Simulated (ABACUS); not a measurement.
V: equation of state with TPSS

Crystal: V.

```
V
1.0
    -1.51435    1.51435    1.51435
     1.51435   -1.51435    1.51435
     1.51435    1.51435   -1.51435
V
1
Direct
  0.00000 0.00000 0.00000
```

```
Program                                       : ABACUS 3.10.1
Task                                          : equation of state
Functional                                    : TPSS
Potentials or basis                           : SG15 ONCV 1.2 PBE
Cutoff                                        : 1320 eV
Density cutoff                                : 5279 eV
Basis                                         : plane waves
k mesh                                        : 8 × 8 × 8
Occupations                                   : fermi-dirac, width 0.05 eV
Spin                                          : collinear spin, ferromagnetic start
Starting moments                              : [2.0] μB
Radial cutoff of the potentials (pseudo_rcut) : 10 bohr
SCF threshold on the density                  : 1e-08
Max SCF steps                                 : 100
Eigensolver                                   : dav
Mixing                                        : broyden
Mixing share                                  : 0.4
Symmetry key                                  : 1
```

| Property | Result |
| --- | --- |
| Equilibrium volume | 13.08 Å³/atom (rough: see the caveat) |
| Bulk modulus | 191 GPa (rough) |

Energy against volume, from the lowest point:
```tsv
volume (Å³/atom)	energy (meV/atom)
13.058	0.00
13.613	12.14
14.169	47.50
14.725	101.80
```

All runs of the series together: 40 s on 4 threads of Intel(R) Xeon(R) 6975P-C (Granite Rapids), on a shared host.

Caveat: the k mesh is coarse (spacing up to 0.37 Å⁻¹), so the values aren't converged; the minimum lies near or beyond the end of the volumes run; the potentials were made for another functional, which shifts forces and pressure.
